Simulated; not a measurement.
## LuC2 under changes of volume

One of the cells (12.838 Å³/atom); the others are scaled copies at fixed shape and fractional positions:

```
Lu C
1.0
    -1.78296    1.78296    3.02895
     1.78296   -1.78296    3.02895
     1.78296    1.78296   -3.02895
Lu C
1 2
Direct
  0.00000 0.00000 0.00000
  0.39206 0.39206 0.00000
  0.60794 0.60794 0.00000
```

The cell comes from a database or a generator and needn't be the stable form of this composition.

| Item | Value |
| --- | --- |
| Program | unnamed code |
| Functional | PBE |
| Potentials or basis | built-in PAW |
| Cutoff | 420 eV (not typed: the program's choice for these potentials) |
| k mesh | 10 × 10 × 10 |
| Occupations | fermi-dirac, width 0.05 eV |
| Spin | no spin polarisation |

| volume (Å³/atom) | energy over the lowest point (meV/atom) | pressure (GPa) | largest force (eV/Å) |
| --- | --- | --- | --- |
| 12.068 | ? | ? | ? |
| 12.325 | 10.02 | 6.7 | 0.782 |
| 12.582 | 2.23 | 3.1 | 0.342 |
| 12.838 | 0.00 | -0.2 | 0.069 |
| 13.095 | 2.83 | -3.2 | 0.455 |
| 13.352 | 10.19 | -5.9 | 0.816 |
| 13.609 | 21.73 | -8.4 | 1.154 |

Problem. What does the run at 12.068 Å³/atom give?

Solution. Energy over the lowest point 23.93 meV/atom; pressure 10.7 GPa; largest force 1.253 eV/Å.

Worked out: A Birch-Murnaghan fit of order 3 (a polynomial in V^(-2/3)) to the other rows has its minimum at 12.82 Å³/atom with B0 = V·E''(V) = 158 GPa and B' = 3.9 at fixed shape and positions, which overstates the stiffness. It gives 23.97 meV/atom at 12.068 Å³/atom, against the run's 23.93, and -dE/dV = 10.7 GPa, against 10.7.

Energies are extrapolated to zero smearing.

Caveats: forces of over 1 eV/Å show positions far from the minimum, so gaps and moduli don't describe the material at rest (some runs).

Timing: 7 timed runs behind this (PBE single point; inputs of 3 atoms) took 3 to 4.4 s of wall time each (median 4.2 s), on 2 threads of Arm Neoverse V1. Launch command: `dft run input.yaml --threads 2 --pin off --max-ram 5120MiB --backend cpu --events-out ev --progress --plain --runs-dir out`. The hosts were shared, and the program was a development build.
